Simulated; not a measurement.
# TaSeS (P3m1): further runs

The runs below take TaSeS through band structure, with PBEsol.

Everything below comes from runs of the program. Logs are shortened: lines on timing, memory, paths and dates and some standing lists are left out, and cuts for length are marked.

### 1 Starting point

Symmetry: P3m1, No. 156, trigonal system. Conventional cell: a = 3.433 Å, b = 3.433 Å, c = 6.400 Å, α = 90.00°, β = 90.00°, γ = 120.00°. Ta (site symmetry 3m) has 3 S at 2.49 Å and 3 Se at 2.62 Å as nearest neighbours. Se (site symmetry 3m) has 3 Ta at 2.62 Å as nearest neighbours. S (site symmetry 3m) has 3 Ta at 2.49 Å as nearest neighbours.

The cell comes from a database or a generator and needn't be the stable form of this composition.

### 2 Band structure, PBEsol

File input.yaml:

```yaml
crystal:
  lattice:
    - [3.4333277683, 0.0, 0.0]
    - [-1.7166638842, 2.9733490669, 0.0]
    - [0.0, 0.0, 6.39995]
  atoms:
    - { symbol: Ta, position: [0.0, 0.0, 0.010597] }
    - { symbol: Se, position: [0.6666666667, 0.3333333333, 0.743908] }
    - { symbol: S, position: [0.3333333333, 0.6666666667, 0.245495] }
kpoints:
  mp_grid: { grid: [7, 7, 3] }
  band_path:
    path:
      - [0.0, 0.0, 0.0]
      - [0.5, 0.0, 0.0]
      - [0.3333333333, 0.3333333333, 0.0]
      - [0.0, 0.0, 0.0]
      - [0.0, 0.0, 0.5]
      - [0.5, 0.0, 0.5]
      - [0.3333333333, 0.3333333333, 0.5]
      - [0.0, 0.0, 0.5]
    npoints: 12
scf:
  occupations: { method: fermi_dirac, width: 0.05 }
hamiltonian:
  xc: pbesol
  pseudopotentials: { kind: all_electron, lapw: { basis_error: 0.002 } }
output:
  forces: true
  stress: true
  eigenvalues: true
```

Potentials or basis: all-electron LAPW, scalar-relativistic.

Started as:

```
$ dft run input.yaml --threads 2 --pin off --max-ram 8192MiB --backend cpu --events-out ev --progress --plain --runs-dir out
```

Log:

```text
Warning: RAYON_NUM_THREADS=2 ignored (pool sized by the plan → 2); use --threads N
LAPW: plane waves up to 8.354 Å⁻¹, error target 2.0e-3 eV per atom; small_component_spin mean_spin; S in spheres of 1.109 Å, 14 of its electrons in bands, Dirac shells []; Se in spheres of 1.237 Å, 24 of its electrons in bands, Dirac shells []; Ta in spheres of 1.379 Å, 43 of its electrons in bands, Dirac shells [] (how accurate: hamiltonian.pseudopotentials.lapw.basis_error, Limitations)
Engine: dft, aarch64-unknown-linux-gnu
Pseudopotentials: kind: all_electron
Pseudopotential: Ta, LAPW, valence charge 43, lapw/all_electron/scalar/gaussian/Ta, Koelling and Harmon's equation, gaussian nucleus
Pseudopotential: Se, LAPW, valence charge 24, lapw/all_electron/scalar/gaussian/Se, Koelling and Harmon's equation, gaussian nucleus
Pseudopotential: S, LAPW, valence charge 14, lapw/all_electron/scalar/gaussian/S, Koelling and Harmon's equation, gaussian nucleus
Functional definition: PBEsol
  exchange = pbesol_x
  correlation = pbesol_c
Crystal: 3 atoms, lattice volume = 65.334 Å³
Basis set: ecut = 265.9074350296684 eV, 659 PW (Γ), exchange–correlation at level 2
Bands: 49, of which v1, the nominal top of the filled ones, is band 41 counted from 1 (40 counted from 0)
Symmetry: 6 space group operations
Space group: P3m1 (ITA 156), of the structure as read, at distance tolerance 4.0e-5 Å
k-points: 20 of 147 (time reversal used)
Non-local potential: Ta, projectors of the file, none
Non-local potential: Se, projectors of the file, none
Non-local potential: S, projectors of the file, none
Initial density: superposition of atomic densities (chi_scale 0.1, normalization cell, long waves kept (reshape's long-wave potential 0.31 eV rms))
Initial wavefunctions: plane waves of lowest kinetic energy (no species holds an atomic orbital)
Functional: x = pbesol(κ = 0.804, μ = 0.12345679012345678), c = pbesol(β = 0.046)
iter 1 solved again at ethr=1.33e-3 eV; its pass at ethr=1.00e-1 eV (dr2=1.08e0 eV) is discarded
SCF iter   1: F=—  HF=-501372.958745 eV  |F-HF|=—  |Δ(HF+E_count)|=         —  Δρ=3.55e-2  dr2=1.08e0  ethr=1.33e-3  ⟨swp⟩=2.0  Hψ=6091  notcnv=0
preconditioner: auto → LDOS  [metal: Δε(μ)=0.059 eV  Ē_g=17.002 eV  σ=0.050 eV  W_gap=0.28  n_scr=22 (ndim 8)  ℏωp=25.6 eV  f_vac=0.174  D(μ)=2.05/eV (n_scr^D=22)  β→1.0]
SCF iter   2: F=—  HF=-501372.638188 eV  |F-HF|=—  |Δ(HF+E_count)|=   3.21e-1  Δρ=1.65e-2  dr2=2.60e-1  ethr=1.33e-3  ⟨swp⟩=3.0  Hψ=3230  notcnv=0
SCF iter   3: F=—  HF=-501372.559271 eV  |F-HF|=—  |Δ(HF+E_count)|=   7.89e-2  Δρ=5.71e-3  dr2=2.71e-2  ethr=3.21e-4  ⟨swp⟩=3.0  Hψ=3206  notcnv=0
SCF iter   4: F=—  HF=-501372.509371 eV  |F-HF|=—  |Δ(HF+E_count)|=   4.99e-2  Δρ=3.40e-3  dr2=1.03e-2  ethr=3.35e-5  ⟨swp⟩=2.0  Hψ=2896  notcnv=0
iter 5 solved again at ethr=9.20e-7 eV; its pass at ethr=1.27e-5 eV (dr2=7.45e-4 eV) is discarded
SCF iter   5: F=—  HF=-501372.502788 eV  |F-HF|=—  |Δ(HF+E_count)|=         —  Δρ=1.01e-3  dr2=7.44e-4  ethr=9.20e-7  ⟨swp⟩=2.0  Hψ=4906  notcnv=0
the basis was enlarged: its passes take 136.2 KiB over the memory plan, 2 of 2 planned eigensolver slots
SCF iter   6: F=—  HF=-501372.502432 eV  |F-HF|=—  |Δ(HF+E_count)|=   3.55e-4  Δρ=2.05e-4  dr2=3.44e-5  ethr=9.19e-7  ⟨swp⟩=2.0  Hψ=2895  notcnv=0
SCF iter   7: F=—  HF=-501372.502421 eV  |F-HF|=—  |Δ(HF+E_count)|=   1.14e-5  Δρ=5.29e-5  dr2=1.58e-6  ethr=4.25e-8  ⟨swp⟩=3.0  Hψ=2944  notcnv=0
SCF iter   8: F=—  HF=-501372.502421 eV  |F-HF|=—  |Δ(HF+E_count)|=   1.70e-7  Δρ=1.67e-5  dr2=2.85e-7  ethr=1.95e-9  ⟨swp⟩=3.0  Hψ=2959  notcnv=0
SCF iter   9: F=-501372.502421 eV  HF=-501372.502421 eV  |F-HF|=1.15e-8  |Δ(HF+E_count)|=   1.14e-7  Δρ=3.11e-6  dr2=4.64e-9  ethr=3.52e-10  ⟨swp⟩=2.2  Hψ=2900  notcnv=0
SCF 1 converged in 9 iterations: F = -501372.502421 eV  dr2 = 4.64e-9
NSCF: frozen V_eff on 85 k-points
SCF converged after 9 iterations
Free energy (F): -501372.502421 eV
Harris-Foulkes:  -501372.502421 eV  (|F-HF|=1.15e-8)
Internal energy: -501372.486064 eV  (E = F + TS)
E sigma→0 (E₀):  -501372.494242 eV
Entropy (-TS):   -0.016356 eV (-5.452 meV/atom)
Fermi energy:    12.397335 eV
--- Per-component energies (eV) ---
  E_band       = -7375.660490
  E_kinetic    = 552280.875004
  E_xc         = -11526.193821
  E_electrostatic = -1042127.167247  (all electrons and nuclei)
  E_smearing   = -0.016356  (= −TS)
  E_closure    = 0.000000  (closes the sum)
  E_atoms      = -501351.039884  (free atoms, spherical and without spin; not in F)
  Σ components = -501372.502421   (vs F -501372.502421, Δ=0.00e0)
  Basis errors (estimates in eV, not in F): energy 6.5e-4 per atom: plane waves 5.9e-4 (3.4e-4 summed), levels above the bands 5.9e-80, relativity 6.9e-8, radial functions 6.6e-5, core shells 4.2e-8; eigenvalues (radial functions only) 2.4e-6; not estimated: angular momenta, meshes, grids; target (lapw.basis_error) 2.0e-3; muffin-tin radii S 1.109 Å, Se 1.237 Å, Ta 1.379 Å
--- Forces (eV/Å), atoms counted from 1 ---
  atom   1  Ta     0.00000000     0.00000000    -0.04184854
  atom   2  Se    -0.00000000    -0.00000000     0.39231707
  atom   3  S     -0.00000000     0.00000000    -0.35047144
  max |Σ_I F_I| component: 2.90e-6 eV/Å
--- Stress (GPa, compression-positive) ---
       -4.489403       0.000000       0.000000
        0.000000      -4.489403       0.000000
        0.000000       0.000000      -4.291515
  P = ⅓ Tr σ = -4.4234 GPa (-44.234 kbar)
--- Band table (eV; the first three rows and the last of 20) ---
  k-point 0: bands = ["-383.4207", "-383.4207", "-383.3897", "-205.2067", "-205.2067", "-205.1782", "-205.1750", "-205.1750", "-195.3058", "-193.1044", "-138.1615", "-138.1615", "-138.1594", "-134.9754", "-134.9754", "-134.9618", "-56.3977", "-35.4149", "-35.4149", "-35.4053", "-35.4053", "-35.3995", "-22.8434", "-22.8417", "-22.8417", "-8.2936", "-8.2715", "-8.2499", "-8.2499", "-8.2373", "-8.2310", "-8.2310", "-2.3087", "-0.7977", "5.8324", "8.8789", "8.8789", "10.8608", "12.1498", "12.1498", "12.3623", "12.5498", "12.5498", "16.1593", "16.1593", "16.7710", "17.6611", "21.4507", "21.4507"]
  k-point 1: bands = ["-383.4207", "-383.4207", "-383.3897", "-205.2067", "-205.2067", "-205.1782", "-205.1750", "-205.1750", "-195.3058", "-193.1044", "-138.1615", "-138.1615", "-138.1594", "-134.9754", "-134.9754", "-134.9618", "-56.3977", "-35.4149", "-35.4149", "-35.4053", "-35.4053", "-35.3995", "-22.8435", "-22.8417", "-22.8417", "-8.2936", "-8.2715", "-8.2499", "-8.2499", "-8.2373", "-8.2310", "-8.2310", "-2.1723", "-1.0314", "6.4661", "8.8931", "8.8931", "9.4355", "12.0754", "12.0754", "12.5381", "12.5381", "13.0311", "16.3504", "16.3504", "17.5087", "18.1523", "21.3468", "21.5500"]
  k-point 2: bands = ["-383.4207", "-383.4207", "-383.3897", "-205.2067", "-205.2067", "-205.1782", "-205.1750", "-205.1750", "-195.3058", "-193.1044", "-138.1616", "-138.1615", "-138.1594", "-134.9754", "-134.9754", "-134.9618", "-56.3961", "-35.4149", "-35.4145", "-35.4054", "-35.4053", "-35.3993", "-22.8838", "-22.8514", "-22.8352", "-8.2911", "-8.2741", "-8.2506", "-8.2487", "-8.2360", "-8.2324", "-8.2313", "-2.0357", "-0.7497", "6.1875", "8.3158", "8.9855", "10.2314", "11.0251", "11.2511", "12.2546", "13.1421", "13.4420", "15.7506", "16.1640", "17.9450", "19.0387", "20.9031", "21.9734"]
  k-point 19: bands = ["-383.4207", "-383.4207", "-383.3897", "-205.2067", "-205.2067", "-205.1782", "-205.1750", "-205.1750", "-195.3058", "-193.1044", "-138.1616", "-138.1616", "-138.1594", "-134.9754", "-134.9754", "-134.9618", "-56.3882", "-35.4142", "-35.4135", "-35.4057", "-35.4052", "-35.3982", "-23.0175", "-22.9607", "-22.7959", "-8.2861", "-8.2789", "-8.2503", "-8.2470", "-8.2364", "-8.2347", "-8.2298", "-0.4756", "-0.3569", "6.7881", "7.3027", "7.9249", "8.6592", "8.9793", "9.3110", "13.2547", "13.4595", "14.5755", "16.0720", "17.2857", "18.5482", "19.3309", "20.2996", "21.1268"]
```

Wall time 28 s (2 threads of Arm Neoverse V1, shared host); peak memory 0.36 GiB.

Results:

```
Free energy             : -501372.5024 eV
Pressure                : -4.4 GPa
Largest force           : 0.392 eV/Å
Band gap along the path : none (metal or under the smearing width)
```

Forces on the atoms (eV/Å):
```
Ta   0.000  0.000 -0.042
Se   0.000  0.000  0.392
S    0.000  0.000 -0.350
```

Stress tensor (GPa, compression positive):
```
-4.49  0.00  0.00
 0.00 -4.49  0.00
 0.00  0.00 -4.29
```

Levels at the corners of the path, in eV from the Fermi level:
```csv
point,band 37,band 38,band 39,band 40,band 41,band 42,band 43,band 44
Γ,-3.52,-1.54,-0.25,-0.25,-0.04,0.15,0.15,3.76
M,-4.18,-3.57,-3.18,-1.72,-0.94,2.29,2.78,3.76
K,-4.90,-3.67,-3.42,-3.20,1.33,1.70,1.80,3.71
Γ,-3.52,-1.54,-0.25,-0.25,-0.04,0.15,0.15,3.76
A,-3.50,-3.43,-0.35,-0.35,0.14,0.14,0.75,4.02
L,-4.15,-3.65,-2.29,-1.53,-1.25,2.29,2.77,4.06
H,-5.01,-3.63,-3.40,-3.34,1.17,1.20,1.35,4.49
A,-3.50,-3.43,-0.35,-0.35,0.14,0.14,0.75,4.02
```

Caveat: the k mesh is thin for a metal, which can move the energy by tens of meV per atom; spin-orbit coupling is left out, which moves the levels of the heavy elements; this functional lacks dispersion, which binds the layers, so the pressure and a relaxed spacing across them are unreliable.

### 3 Band structure, PBEsol, spin-orbit coupling, no magnetisation

input.yaml, as its differences from that of step 2:

```diff
@@ -27,2 +27,5 @@
   pseudopotentials: { kind: all_electron, lapw: { basis_error: 0.002 } }
+magnetization:
+  noncollinear: true
+  spin_orbit: true
 output:
```

Potentials or basis: all-electron LAPW, relativistic spinors.

Started as:

```
$ dft run input.yaml --threads 2 --pin off --max-ram 8192MiB --backend cpu --events-out ev --progress --plain --runs-dir out
```

Run time: 2.8 min. Hardware: 2 threads of Arm Neoverse V1, shared host; peak memory 0.68 GiB.

It converged, with:

| Quantity | Value |
| --- | --- |
| Free energy | -501958.1391 eV |
| Pressure | -4.5 GPa |
| Largest force | 0.391 eV/Å |
| Band gap along the path | none (metal or under the smearing width) |

Forces in eV/Å, atoms in the order of the input:
```
Ta   0.000  0.000 -0.030
Se   0.000  0.000  0.391
S    0.000  0.000 -0.361
```

Stress tensor (GPa, compression positive):
```
-4.54  0.00  0.00
 0.00 -4.54  0.00
 0.00  0.00 -4.30
```

Levels at the corners of the path, in eV from the Fermi level:
```csv
point,band 78,band 79,band 80,band 81,band 82,band 83
Γ,-0.36,-0.15,-0.15,-0.14,-0.14,0.19
M,-3.21,-1.72,-1.72,-0.93,-0.93,2.24
K,-3.39,-3.24,-3.14,1.30,1.31,1.55
Γ,-0.36,-0.15,-0.15,-0.14,-0.14,0.19
A,-0.48,-0.23,-0.23,0.09,0.09,0.17
L,-2.35,-1.50,-1.50,-1.24,-1.24,2.25
H,-3.39,-3.37,-3.32,1.07,1.08,1.17
A,-0.48,-0.23,-0.23,0.09,0.09,0.17
```

Caveat: the k mesh is thin for a metal, which can move the energy by tens of meV per atom; this functional lacks dispersion, which binds the layers, so the pressure and a relaxed spacing across them are unreliable.

### 4 Band structure, PBEsol

input.yaml, as its differences from that of step 3:

```diff
@@ -10,3 +10,3 @@
 kpoints:
-  mp_grid: { grid: [7, 7, 3] }
+  mp_grid: { grid: [9, 9, 4] }
   band_path:
@@ -21,3 +21,3 @@
       - [0.0, 0.0, 0.5]
-    npoints: 12
+    npoints: 10
 scf:
@@ -27,5 +27,2 @@
   pseudopotentials: { kind: all_electron, lapw: { basis_error: 0.002 } }
-magnetization:
-  noncollinear: true
-  spin_orbit: true
 output:
```

Potentials or basis: all-electron LAPW, scalar-relativistic.

Started as:

```
$ dft run input.yaml --threads 2 --pin off --max-ram 8192MiB --backend cpu --events-out ev --progress --plain --runs-dir out
```

Log:

```text
Warning: RAYON_NUM_THREADS=2 ignored (pool sized by the plan → 2); use --threads N
LAPW: plane waves up to 8.354 Å⁻¹, error target 2.0e-3 eV per atom; small_component_spin mean_spin; S in spheres of 1.109 Å, 14 of its electrons in bands, Dirac shells []; Se in spheres of 1.237 Å, 24 of its electrons in bands, Dirac shells []; Ta in spheres of 1.379 Å, 43 of its electrons in bands, Dirac shells [] (how accurate: hamiltonian.pseudopotentials.lapw.basis_error, Limitations)
[... 8 set-up lines as earlier in the session ...]
Crystal: 3 atoms, lattice volume = 65.334 Å³
Basis set: ecut = 265.9074350296684 eV, 659 PW (Γ), exchange–correlation at level 2
Bands: 49, of which v1, the nominal top of the filled ones, is band 41 counted from 1 (40 counted from 0)
[... 2 set-up lines as earlier in the session ...]
k-points: 43 of 324 (time reversal used)
[... 2 set-up lines as earlier in the session ...]
[... 17 lines left out ...]
SCF 1 converged in 9 iterations: F = -501372.517747 eV  dr2 = 8.34e-9
NSCF: frozen V_eff on 71 k-points
SCF converged after 9 iterations
Free energy (F): -501372.517747 eV
Harris-Foulkes:  -501372.517747 eV  (|F-HF|=8.85e-9)
Internal energy: -501372.502373 eV  (E = F + TS)
E sigma→0 (E₀):  -501372.510060 eV
Entropy (-TS):   -0.015374 eV (-5.125 meV/atom)
Fermi energy:    12.343994 eV
--- Per-component energies (eV) ---
  E_band       = -7375.311283
  E_kinetic    = 552281.001447
  E_xc         = -11526.216585
  E_electrostatic = -1042127.287235  (all electrons and nuclei)
  E_smearing   = -0.015374  (= −TS)
  E_closure    = 0.000000  (closes the sum)
  E_atoms      = -501351.039884  (free atoms, spherical and without spin; not in F)
  Σ components = -501372.517747   (vs F -501372.517747, Δ=0.00e0)
  Basis errors (estimates in eV, not in F): energy 6.6e-4 per atom: plane waves 5.9e-4 (3.4e-4 summed), levels above the bands 6.1e-80, relativity 6.9e-8, radial functions 6.8e-5, core shells 4.2e-8; eigenvalues (radial functions only) 2.4e-6; not estimated: angular momenta, meshes, grids; target (lapw.basis_error) 2.0e-3; muffin-tin radii S 1.109 Å, Se 1.237 Å, Ta 1.379 Å
--- Forces (eV/Å), atoms counted from 1 ---
  atom   1  Ta     0.00000000     0.00000000    -0.01651742
  atom   2  Se    -0.00000000    -0.00000000     0.42085508
  atom   3  S      0.00000000     0.00000000    -0.40435510
  max |Σ_I F_I| component: 1.74e-5 eV/Å
--- Stress (GPa, compression-positive) ---
       -4.433975       0.000000       0.000000
        0.000000      -4.433975       0.000000
        0.000000       0.000000      -4.124272
  P = ⅓ Tr σ = -4.3307 GPa (-43.307 kbar)
--- Band table (eV; the first three rows and the last of 43) ---
  k-point 0: bands = ["-383.4191", "-383.4191", "-383.3911", "-205.2048", "-205.2048", "-205.1796", "-205.1748", "-205.1748", "-195.2948", "-193.0952", "-138.1525", "-138.1525", "-138.1493", "-134.9647", "-134.9647", "-134.9502", "-56.3970", "-35.4044", "-35.4044", "-35.3944", "-35.3944", "-35.3884", "-22.8436", "-22.8401", "-22.8401", "-8.2915", "-8.2694", "-8.2488", "-8.2488", "-8.2384", "-8.2315", "-8.2315", "-2.3039", "-0.7926", "5.8349", "8.8828", "8.8828", "10.8641", "12.1551", "12.1551", "12.3645", "12.5526", "12.5526", "16.1628", "16.1628", "16.7744", "17.6647", "21.4543", "21.4543"]
  k-point 1: bands = ["-383.4191", "-383.4191", "-383.3911", "-205.2048", "-205.2048", "-205.1796", "-205.1748", "-205.1748", "-195.2948", "-193.0952", "-138.1525", "-138.1525", "-138.1493", "-134.9647", "-134.9647", "-134.9502", "-56.3970", "-35.4044", "-35.4044", "-35.3944", "-35.3944", "-35.3883", "-22.8436", "-22.8401", "-22.8401", "-8.2915", "-8.2694", "-8.2488", "-8.2488", "-8.2384", "-8.2315", "-8.2315", "-2.2178", "-0.9444", "6.2266", "8.8923", "8.8923", "9.8707", "12.1051", "12.1051", "12.5448", "12.5448", "12.8872", "16.2894", "16.2894", "17.2854", "17.9157", "21.5261", "21.5261"]
  k-point 2: bands = ["-383.4191", "-383.4191", "-383.3911", "-205.2048", "-205.2048", "-205.1796", "-205.1748", "-205.1748", "-195.2948", "-193.0952", "-138.1525", "-138.1525", "-138.1493", "-134.9647", "-134.9647", "-134.9502", "-56.3970", "-35.4044", "-35.4044", "-35.3944", "-35.3944", "-35.3883", "-22.8436", "-22.8401", "-22.8401", "-8.2915", "-8.2694", "-8.2488", "-8.2488", "-8.2384", "-8.2315", "-8.2315", "-2.1095", "-1.1153", "6.7743", "8.9019", "8.9019", "8.9745", "12.0565", "12.0565", "12.5371", "12.5371", "13.1467", "16.4197", "16.4197", "17.6848", "18.5700", "20.8344", "21.5737"]
  k-point 42: bands = ["-383.4191", "-383.4191", "-383.3911", "-205.2048", "-205.2048", "-205.1796", "-205.1748", "-205.1748", "-195.2948", "-193.0952", "-138.1525", "-138.1525", "-138.1493", "-134.9647", "-134.9647", "-134.9502", "-56.3871", "-35.4035", "-35.4032", "-35.3948", "-35.3944", "-35.3870", "-22.9945", "-22.9909", "-22.7944", "-8.2845", "-8.2763", "-8.2480", "-8.2472", "-8.2361", "-8.2361", "-8.2308", "-0.3734", "-0.3470", "7.2189", "7.2279", "7.3914", "8.7731", "9.0029", "9.0570", "13.5747", "13.6047", "13.7457", "16.8892", "17.1609", "19.1318", "19.6183", "19.9304", "20.0654"]
```

bands.tsv:

```text
[... 84 lines left out ...]
6.264159	-395.763096	-395.763096	-395.735081	-217.548759	-217.548759	-217.523550	-217.518786	-217.518786	-207.638792	-205.439175	-150.496487	-150.496487	-150.493314	-147.308704	-147.308704	-147.294205	-68.741036	-47.748377	-47.748377	-47.738360	-47.738360	-47.732330	-35.187606	-35.184075	-35.184075	-20.635535	-20.613385	-20.592827	-20.592827	-20.582409	-20.575477	-20.575477	-14.453541	-13.459295	-5.569715	-3.442130	-3.442130	-3.369497	-0.287475	-0.287475	0.193141	0.193141	0.802731	4.075699	4.075699	5.340836	6.225971	8.490422	9.229723
```

Wall time 39 s (2 threads of Arm Neoverse V1, shared host); peak memory 0.46 GiB.

What came out:

```yaml
Free_energy: -501372.5177 eV
Pressure: -4.3 GPa
Largest_force: 0.421 eV/Å
Band_gap_along_the_path: none (metal or under the smearing width)
```

Forces on the atoms (eV/Å):
```
Ta   0.000  0.000 -0.017
Se   0.000  0.000  0.421
S    0.000  0.000 -0.404
```

Stress tensor (GPa, compression positive):
```
-4.43  0.00  0.00
 0.00 -4.43  0.00
 0.00  0.00 -4.12
```

Levels at the corners of the path, in eV from the Fermi level:
| point | band 38 | band 39 | band 40 | band 41 | band 42 | band 43 |
| --- | --- | --- | --- | --- | --- | --- |
| Γ | -1.48 | -0.19 | -0.19 | 0.02 | 0.21 | 0.21 |
| M | -3.51 | -3.12 | -1.67 | -0.89 | 2.35 | 2.84 |
| K | -3.61 | -3.37 | -3.14 | 1.39 | 1.76 | 1.85 |
| Γ | -1.48 | -0.19 | -0.19 | 0.02 | 0.21 | 0.21 |
| A | -3.37 | -0.29 | -0.29 | 0.19 | 0.19 | 0.80 |
| L | -3.59 | -2.24 | -1.47 | -1.19 | 2.35 | 2.82 |
| H | -3.57 | -3.34 | -3.29 | 1.23 | 1.26 | 1.40 |
| A | -3.37 | -0.29 | -0.29 | 0.19 | 0.19 | 0.80 |

Caveat: spin-orbit coupling is left out, which moves the levels of the heavy elements; this functional lacks dispersion, which binds the layers, so the pressure and a relaxed spacing across them are unreliable.

### 5 The runs side by side

```csv
potentials or basis,spin,k mesh,pressure (GPa),largest force (eV/Å)
"all-electron LAPW, scalar-relativistic",off,7 × 7 × 3,-4.4,0.39
"all-electron LAPW, relativistic spinors","SOC, no magnetisation",7 × 7 × 3,-4.5,0.39
"all-electron LAPW, scalar-relativistic",off,9 × 9 × 4,-4.3,0.42
```

Alike in all rows: task band structure; level PBEsol; cell as given; cutoff (eV) 266; smearing fermi-dirac 0.05 eV; basis error allowed 0.002 eV/atom.

Caveats: this functional lacks dispersion, which binds the layers, so the pressure and a relaxed spacing across them are unreliable; the k mesh is thin for a metal, which can move the energy by tens of meV per atom (some runs); spin-orbit coupling is left out, which moves the levels of the heavy elements (some runs).

Compare energies only between runs with the same functional and basis.
